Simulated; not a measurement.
**ZrB: LAPW beside PAW**

The same cell of ZrB is computed with full-potential LAPW, PAW with frozen cores and datasets made for this crystal, to set the results side by side.

Method: DFT PBE, scalar-relativistic.

### 1 Starting point

Symmetry: Fm-3m, No. 225, cubic system. Conventional cell: a = 4.650 Å, b = 4.650 Å, c = 4.650 Å, α = 90.00°, β = 90.00°, γ = 90.00°. Around Zr (site symmetry m-3m) lie 6 B at 2.33 Å. B (site symmetry m-3m) is surrounded by 6 Zr at 2.33 Å.

Structure file:

```cif
data_structure
_symmetry_space_group_name_H-M 'P 1'
_symmetry_Int_Tables_number 1
_cell_length_a 3.2880
_cell_length_b 3.2880
_cell_length_c 3.2880
_cell_angle_alpha 60.000
_cell_angle_beta 60.000
_cell_angle_gamma 60.000
_cell_volume 25.14
loop_
_atom_site_label
_atom_site_type_symbol
_atom_site_fract_x
_atom_site_fract_y
_atom_site_fract_z
_atom_site_occupancy
Zr1 Zr 0.00000 0.00000 0.00000 1
B1 B 0.50000 0.50000 0.50000 1
```

The cell comes from a crystallographic database entry that wasn't checked; take it as a given geometry, which may be far from equilibrium.

Atoms are numbered in the order of the input: Zr1, B2.

### 2 Full-potential LAPW

The input, input.yaml:

```yaml
crystal:
  lattice:
    - [0.0, 2.325, 2.325]
    - [2.325, 0.0, 2.325]
    - [2.325, 2.325, 0.0]
  atoms:
    - { symbol: Zr, position: [0.0, 0.0, 0.0] }
    - { symbol: B, position: [0.5, 0.5, 0.5] }
kpoints:
  mp_grid: { grid: [14, 14, 14] }
  band_path:
    path:
      - [0.0, 0.0, 0.0]
      - [0.5, 0.0, 0.5]
      - [0.625, 0.25, 0.625]
      - [0.375, 0.375, 0.75]
      - [0.0, 0.0, 0.0]
      - [0.5, 0.5, 0.5]
      - [0.5, 0.25, 0.75]
      - [0.5, 0.0, 0.5]
    npoints: 8
scf:
  occupations: { method: fermi_dirac, width: 0.05 }
hamiltonian:
  xc: pbe
  pseudopotentials: { kind: all_electron, lapw: { basis_error: 0.0005 } }
output:
  forces: true
  stress: true
  eigenvalues: true
  fatbands: true
  populations: true
  dos: { projected: true, de: 0.2, e_range: [-14, 8] }
```

Standard output:

```text
Zr: projections on atomic orbitals take those of the free atom 1s2 2s2 2p6 3s2 3p6 3d10 4s2 4p6 4d2 5s2, of charge +0.00 (hamiltonian.pseudopotentials.projection_atoms)
B: projections on atomic orbitals take those of the free atom 1s2 2s2 2p1, of charge +0.00 (hamiltonian.pseudopotentials.projection_atoms)
LAPW: plane waves up to 8.355 Å⁻¹, error target 5.0e-4 eV per atom; small_component_spin mean_spin; B in spheres of 0.987 Å, 5 of its electrons in bands, Dirac shells []; Zr in spheres of 1.338 Å, 30 of its electrons in bands, Dirac shells []
Engine: dft
Pseudopotentials: kind: all_electron
Pseudopotential: Zr, LAPW, valence charge 30, Koelling and Harmon's equation, gaussian nucleus
Pseudopotential: B, LAPW, valence charge 5, Koelling and Harmon's equation, gaussian nucleus
Functional definition: PBE
  parameter kappa = 0.804
  parameter beta = 0.06672455060314922
  exchange = pbe_x(kappa = kappa, mu = beta*pi^2/3)
  correlation = pbe_c(beta = beta)
Crystal: 2 atoms, lattice volume = 25.136 Å³
Basis set: ecut = 265.93447663468345 eV, 259 PW (Γ), exchange–correlation at level 2
Bands: 22, of which v1, the nominal top of the filled ones, is band 18 counted from 1 (17 counted from 0)
Symmetry: 48 space group operations
Space group: Fm-3m (ITA 225), of the structure as read, at distance tolerance 2.9e-5 Å
k-points: 104 of 2744
Non-local potential: Zr, projectors of the file, none
Non-local potential: B, projectors of the file, none
Initial density: superposition of atomic densities (chi_scale 0.1, normalization cell, long waves kept (reshape's long-wave potential 0.00 eV rms))
Initial wavefunctions: plane waves of lowest kinetic energy (no species holds an atomic orbital)
Functional: x = pbe(κ = 0.804, μ = 0.2195149727645171), c = pbe(β = 0.06672455060314922)
iter 1 solved again at ethr=5.42e-3 eV; its pass at ethr=1.00e-1 eV (dr2=1.90e0 eV) is discarded
SCF iter   1: F=—  HF=-98604.422622 eV  |F-HF|=—  |Δ(HF+E_count)|=         —  Δρ=7.29e-2  dr2=1.89e0  ethr=5.42e-3  ⟨swp⟩=2.0  Hψ=15220  notcnv=0
preconditioner: auto → Kerker (q_TF=auto, 2.883 Å⁻¹)  [metal: Δε(μ)=0.015 eV  Ē_g=18.198 eV  σ=0.050 eV  W_gap=0.07  n_scr=14 (ndim 8)  ℏωp=26.7 eV  f_vac=0.000  D(μ)=1.09/eV (n_scr^D=14)]
SCF iter   2: F=—  HF=-98603.724147 eV  |F-HF|=—  |Δ(HF+E_count)|=   6.98e-1  Δρ=2.83e-2  dr2=2.95e-1  ethr=5.41e-3  ⟨swp⟩=2.8  Hψ=6334  notcnv=0
SCF iter   3: F=—  HF=-98603.676325 eV  |F-HF|=—  |Δ(HF+E_count)|=   4.78e-2  Δρ=1.45e-2  dr2=7.81e-2  ethr=8.41e-4  ⟨swp⟩=2.0  Hψ=7050  notcnv=0
iter 4 solved again at ethr=1.98e-6 eV; its pass at ethr=2.23e-4 eV (dr2=6.94e-4 eV) is discarded
SCF iter   4: F=—  HF=-98603.672803 eV  |F-HF|=—  |Δ(HF+E_count)|=         —  Δρ=1.93e-3  dr2=6.97e-4  ethr=1.98e-6  ⟨swp⟩=2.1  Hψ=11644  notcnv=0
the basis was enlarged: its passes take 173.8 KiB over the memory plan, 1 of 1 planned eigensolver slots
SCF iter   5: F=—  HF=-98603.671853 eV  |F-HF|=—  |Δ(HF+E_count)|=   9.49e-4  Δρ=1.05e-3  dr2=2.69e-4  ethr=1.98e-6  ⟨swp⟩=2.0  Hψ=6608  notcnv=0
SCF iter   6: F=—  HF=-98603.671848 eV  |F-HF|=—  |Δ(HF+E_count)|=   4.97e-6  Δρ=3.72e-4  dr2=4.70e-5  ethr=7.68e-7  ⟨swp⟩=2.0  Hψ=6607  notcnv=0
SCF iter   7: F=—  HF=-98603.671844 eV  |F-HF|=—  |Δ(HF+E_count)|=   4.43e-6  Δρ=6.17e-5  dr2=1.02e-6  ethr=1.34e-7  ⟨swp⟩=2.0  Hψ=6607  notcnv=0
SCF iter   8: F=—  HF=-98603.671844 eV  |F-HF|=—  |Δ(HF+E_count)|=   1.18e-7  Δρ=1.93e-5  dr2=1.00e-7  ethr=2.93e-9  ⟨swp⟩=2.2  Hψ=6631  notcnv=0
SCF iter   9: F=-98603.671844 eV  HF=-98603.671844 eV  |F-HF|=1.00e-9  |Δ(HF+E_count)|=   1.34e-8  Δρ=3.07e-6  dr2=1.52e-9  ethr=2.86e-10  ⟨swp⟩=2.9  Hψ=6850  notcnv=0
SCF 1 converged in 9 iterations: F = -98603.671844 eV  dr2 = 1.52e-9
NSCF: frozen V_eff on 57 k-points
SCF converged after 9 iterations
Free energy (F): -98603.671844 eV
Harris-Foulkes:  -98603.671844 eV  (|F-HF|=1.00e-9)
Internal energy: -98603.663014 eV  (E = F + TS)
E sigma→0 (E₀):  -98603.667429 eV
Entropy (-TS):   -0.008830 eV (-4.415 meV/atom)
Fermi energy:    16.271936 eV
--- Per-component energies (eV) ---
  E_band       = -4345.490808
  E_kinetic    = 101839.004942
  E_xc         = -3225.077997
  E_electrostatic = -197217.589959  (all electrons and nuclei)
  E_smearing   = -0.008830  (= −TS)
  E_closure    = 0.000000  (closes the sum)
  E_atoms      = -98589.298602  (free atoms, spherical and without spin; not in F)
  Σ components = -98603.671844   (vs F -98603.671844, Δ=0.00e0)
  Basis errors (estimates in eV, not in F): energy 1.9e-4 per atom: plane waves 1.7e-4 (9.6e-5 summed), levels above the bands 7.3e-37, relativity 2.4e-8, radial functions 2.0e-5, core shells 3.4e-13; eigenvalues (radial functions only) 2.2e-6; not estimated: angular momenta, meshes, grids; target (lapw.basis_error) 5.0e-4; muffin-tin radii B 0.987 Å, Zr 1.338 Å
--- Forces (eV/Å), atoms counted from 1 ---
  atom   1  Zr    -0.00000000     0.00000000    -0.00000000
  atom   2  B      0.00000000    -0.00000000    -0.00000000
  max |Σ_I F_I| component: 1.12e-30 eV/Å
--- Stress (GPa, compression-positive) ---
       34.844153       0.000000      -0.000000
        0.000000      34.844153       0.000000
       -0.000000       0.000000      34.844153
  P = ⅓ Tr σ = 34.8442 GPa (348.442 kbar)
--- Band table (eV; the first three rows and the last of 104) ---
  k-point 0: bands = ["-380.0791", "-292.9609", "-292.9609", "-292.9609", "-155.1928", "-150.1232", "-150.1232", "-150.1232", "-150.1101", "-150.1101", "-30.4780", "-8.2251", "-8.2251", "-8.2251", "7.9612", "18.2111", "18.2111", "18.2111", "19.9883", "19.9883", "20.1042", "20.1042"]
  k-point 1: bands = ["-380.0791", "-292.9609", "-292.9609", "-292.9609", "-155.1928", "-150.1232", "-150.1232", "-150.1232", "-150.1101", "-150.1101", "-30.4721", "-8.2763", "-8.2298", "-8.2298", "8.1017", "17.7742", "18.1272", "18.1272", "19.0098", "19.0098", "20.3317", "21.4420"]
  k-point 2: bands = ["-380.0791", "-292.9609", "-292.9609", "-292.9609", "-155.1928", "-150.1232", "-150.1232", "-150.1232", "-150.1101", "-150.1101", "-30.4556", "-8.4173", "-8.2430", "-8.2430", "8.5047", "16.8803", "17.3982", "17.3982", "19.0012", "19.0012", "20.6876", "22.9902"]
  k-point 103: bands = ["-380.0791", "-292.9609", "-292.9609", "-292.9609", "-155.1928", "-150.1232", "-150.1232", "-150.1232", "-150.1101", "-150.1101", "-30.3168", "-8.8842", "-8.7670", "-8.5682", "10.7214", "15.2321", "15.4263", "15.4648", "20.9378", "22.0030", "23.2342", "24.5387"]
--- Löwdin populations: 2 sites ---
  site symbol       q [e]
     0     Zr     39.4137
     1      B      5.5647
  spilling = 0.000480 (of n_electrons = 45.000000)
```

Wall time 19 s (1 thread, shared host).

Result: pressure 34.84 GPa; no gap.

At the corners of the path (eV, zero at the Fermi level):

```csv
point,band 14,band 15,band 16,band 17,band 18,band 19,band 20
Γ,-24.50,-8.31,1.94,1.94,1.94,3.72,3.72
X,-24.83,-6.48,-1.11,-0.28,2.56,2.56,5.49
U,-24.75,-5.65,-1.73,-0.70,0.29,3.23,6.07
K,-24.75,-5.65,-1.73,-0.70,0.29,3.23,6.07
Γ,-24.50,-8.31,1.94,1.94,1.94,3.72,3.72
L,-24.59,-4.17,-3.59,-1.40,-1.40,5.79,5.79
W,-24.84,-5.48,-0.95,-0.95,-0.95,5.22,5.22
X,-24.83,-6.48,-1.11,-0.28,2.56,2.56,5.49
```

States per cell, counted by energy window (eV from the Fermi level, on a grid of 0.20 eV):

```csv
from,to,total,Zr 4d,B 2p,B 2s
-9,-8,0.01,0.00,0.00,0.00
-8,-7,0.11,0.00,0.01,0.03
-7,-6,0.38,0.08,0.02,0.14
-6,-5,1.02,0.37,0.05,0.45
-5,-4,0.49,0.15,0.03,0.25
-4,-3,0.16,0.06,0.05,0.03
-3,-2,0.77,0.33,0.32,0.05
-2,-1,1.03,0.50,0.43,0.03
-1,0,2.92,1.50,1.25,0.05
0,1,0.77,0.40,0.34,0.01
1,2,0.37,0.18,0.17,0.00
2,3,0.53,0.29,0.21,0.01
3,4,0.74,0.48,0.21,0.02
4,5,0.98,0.72,0.20,0.02
```

### 3 PAW with frozen cores

input.yaml, as its differences from that of step 2:

```diff
@@ -25,3 +25,3 @@
   xc: pbe
-  pseudopotentials: { kind: all_electron, lapw: { basis_error: 0.0005 } }
+  pseudopotentials: { kind: paw }
 output:
@@ -30,4 +30,5 @@
   eigenvalues: true
-  fatbands: true
+  efg: { contact_densities: true }
   populations: true
+  bader: true
   dos: { projected: true, de: 0.2, e_range: [-14, 8] }
```

Standard output, shortened:

```text
Zr: output.efg is read without spin–orbit coupling, which moves field gradients at and beside such atoms by some per cent and up to a factor of two; PAW files take it under magnetization.noncollinear and magnetization.spin_orbit
[...]
Pseudopotentials: kind: paw
Pseudopotential: Zr, paw, valence charge 12, recommended cutoff 420 eV (normal)
Pseudopotential: B, paw, valence charge 3, recommended cutoff 420 eV (normal)
[... 1 set-up line as earlier in the session ...]
[...]
Crystal: 2 atoms, lattice volume = 25.136 Å³
Basis set: ecut = 420 eV, 531 PW (Γ), exchange–correlation on 48×48×48 points (8 copies of the dense FFT grid, shifted against one another)
Bands: 12, of which v1, the nominal top of the filled ones, is band 8 counted from 1 (7 counted from 0)
[... 2 set-up lines as earlier in the session ...]
k-points: 104 of 2744
[...]
  P = ⅓ Tr σ = 34.7979 GPa (347.979 kbar)
--- PAW observables at the nuclei: V_zz in 10²¹ V/m², potentials from the cell's mean, atoms counted from 1 ---
  atom   1  Zr V_zz =    +0.000000   η = 0.0000   by run symmetry: forbidden
            electrostatic potential = -5931.358193 V   contact ρ = 490525.558115 e/Å³
  atom   2  B  V_zz =    -0.000000   η = 0.0000   by run symmetry: forbidden
            electrostatic potential = -334.347104 V   contact ρ = 489.232774 e/Å³
--- Band table (eV; the first three rows and the last of 104) ---
  k-point 0: bands = ["-32.2037", "-9.9504", "-9.9504", "-9.9504", "6.2339", "16.4836", "16.4836", "16.4836", "18.2612", "18.2612", "18.3777", "18.3777"]
[...]
--- Löwdin populations: 2 sites ---
  site symbol       q [e]
     0     Zr     11.4215
     1      B      3.5524
  spilling = 0.001741 (of n_electrons = 15.000000)
--- Bader charges: 2 sites ---
  site symbol  charge [e]  shift [e]
     0     Zr      1.4633     0.0014
     1      B     -1.4633     0.0014
  estimated error of the sums over rays = 8.5e-4 e
```

Run time: 13 s. Hardware: 1 thread, shared host.

In short: pressure 34.80 GPa; no gap.

```csv
atom,Bader charge (e),basin volume (Å³)
Zr1,+1.46,12.26
B2,-1.46,12.87
```

### 4 Datasets made for this crystal

input.yaml, as its differences from that of step 3:

```diff
@@ -25,3 +25,3 @@
   xc: pbe
-  pseudopotentials: { kind: paw }
+  pseudopotentials: { kind: all_electron, datasets: crystal }
 output:
@@ -31,4 +31 @@
   efg: { contact_densities: true }
-  populations: true
-  bader: true
-  dos: { projected: true, de: 0.2, e_range: [-14, 8] }
```

Standard output, shortened:

```text
[...]
Zr: output.efg is read without spin–orbit coupling, which moves field gradients at and beside such atoms by some per cent and up to a factor of two; PAW files take it under magnetization.noncollinear and magnetization.spin_orbit
[...]
[... 1 set-up line as earlier in the session ...]
Pseudopotential: Zr, paw, valence charge 12, recommended cutoff 260 eV (normal), Koelling and Harmon's equation, gaussian nucleus
Pseudopotential: B, paw, valence charge 3, recommended cutoff 260 eV (normal), Koelling and Harmon's equation, gaussian nucleus
[... 1 set-up line as earlier in the session ...]
[...]
Crystal: 2 atoms, lattice volume = 25.136 Å³
Basis set: ecut = 260 eV, 259 PW (Γ), exchange–correlation on 36×36×36 points (8 copies of the dense FFT grid, shifted against one another)
Bands: 12, of which v1, the nominal top of the filled ones, is band 8 counted from 1 (7 counted from 0)
[... 1 set-up line as earlier in the session ...]
[...]
--- Forces (eV/Å), atoms counted from 1 ---
  atom   1  Zr    -0.00000000     0.00000000     0.00000000
  atom   2  B      0.00000000    -0.00000000    -0.00000000
[...]
--- Stress (GPa, compression-positive) ---
       34.847916       0.000000       0.000000
        0.000000      34.847916       0.000000
        0.000000       0.000000      34.847916
  P = ⅓ Tr σ = 34.8479 GPa (348.479 kbar)
--- PAW observables at the nuclei: V_zz in 10²¹ V/m², potentials from the cell's mean, atoms counted from 1 ---
  atom   1  Zr V_zz =    -0.000000   η = 0.0000   by run symmetry: forbidden
            electrostatic potential = -5931.220278 V   contact ρ = 490592.394153 e/Å³
  atom   2  B  V_zz =    -0.000000   η = 0.0000   by run symmetry: forbidden
            electrostatic potential = -334.292225 V   contact ρ = 489.264826 e/Å³
--- Band table (eV; the first three rows and the last of 104) ---
  k-point 0: bands = ["-30.4780", "-8.2251", "-8.2251", "-8.2251", "7.9612", "18.2110", "18.2110", "18.2110", "19.9882", "19.9882"]
[...]
```

Wall time 8 s (1 thread, shared host).

Result: pressure 34.85 GPa; no gap.

```csv
atom,contact density (e/Å³)
Zr1,490592.4
B2,489.2648
```

### 5 Comparison

| method | pressure (GPa) | SCF cycles, all passes |
| --- | --- | --- |
| LAPW | 34.84 | 9 |
| PAW | 34.80 | 6 |
| crystal datasets | 34.85 | 8 |

### 6 Results

```
           quantity                                              value
           pressure  LAPW 34.84, PAW 34.80, crystal datasets 34.85 GPa
         gap (LAPW)                                               none
Bader charges (PAW)                              Zr1 +1.46, B2 -1.46 e
```

In words: The pressure of 34.8 GPa pushes the cell to expand, with the atoms held in place. With 35 electrons in the bands of a cell, and no spin, a band must be partly filled: it is a metal at this level. Zr 4d carries the largest share, 54 %, of the projected states within 0.3 eV of the Fermi level. The projection holds only the free atom's occupied shells (Zr 5s, Zr 4p, Zr 4d, B 2s, B 2p in this range). PAW lies -0.05 GPa from LAPW in pressure.
